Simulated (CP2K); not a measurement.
## Cu3Pd under changes of volume

One of the cells (12.503 Å³/atom); the others are scaled copies at fixed shape and fractional positions:

```
CELL_PARAMETERS angstrom
3.69700 0.00000 0.00000
0.00000 3.69700 0.00000
0.00000 0.00000 3.65900
ATOMIC_POSITIONS crystal
Pd 0.00000 0.00000 0.00000
Cu 0.50000 0.50000 0.00000
Cu 0.50000 0.00000 0.50000
Cu 0.00000 0.50000 0.50000
```

```yaml
Program: CP2K 2026.2
Functional: PBEsol
Potentials_or_basis: POTENTIAL_UZH Pd GTH-PBE-q18, Cu GTH-PBE-q11; TZVP-MOLOPT-PBE-GTH basis
Density_cutoff: 6803 eV
k_mesh: 7 × 7 × 7
Occupations: fermi-dirac, width 0.05 eV
Spin: no spin polarisation
```

```csv
volume (Å³/atom),energy over the lowest point (meV/atom),pressure (GPa)
11.752,17.38,10.1
12.003,5.30,5.5
12.253,0.00,1.4
12.503,0.68,-2.2
12.753,6.66,-5.4
13.003,17.30,-8.2
13.253,?,?
```

**Question.** What does the run at 13.253 Å³/atom give?

**Answer.** Energy over the lowest point 32.07 meV/atom; pressure -10.7 GPa.

Worked out: A Birch-Murnaghan fit of order 3 (a polynomial in V^(-2/3)) to the other rows has its minimum at 12.35 Å³/atom with B0 = V·E''(V) = 180 GPa and B' = 5.0 at fixed shape and positions, which overstates the stiffness. It gives 32.10 meV/atom at 13.253 Å³/atom, against the run's 32.07, and -dE/dV = -10.7 GPa, against -10.7.

Energies are extrapolated to zero smearing.

Caveats: the potentials were made for another functional, which shifts forces and pressure; the basis of atomic orbitals isn't converged, which shifts pressures, moduli and gaps.

Run times: 7 timed runs behind this (PBEsol single point; inputs of 4 atoms) took 1.8 to 2.3 min of wall time each (median 2.2 min), on 3 MPI ranks of Arm Neoverse V2. Launch command: `OMP_NUM_THREADS=1 mpirun -n 3 cp2k.psmp -i cu3pd_eos.inp -o cu3pd_eos.out`. The hosts were shared with other jobs.
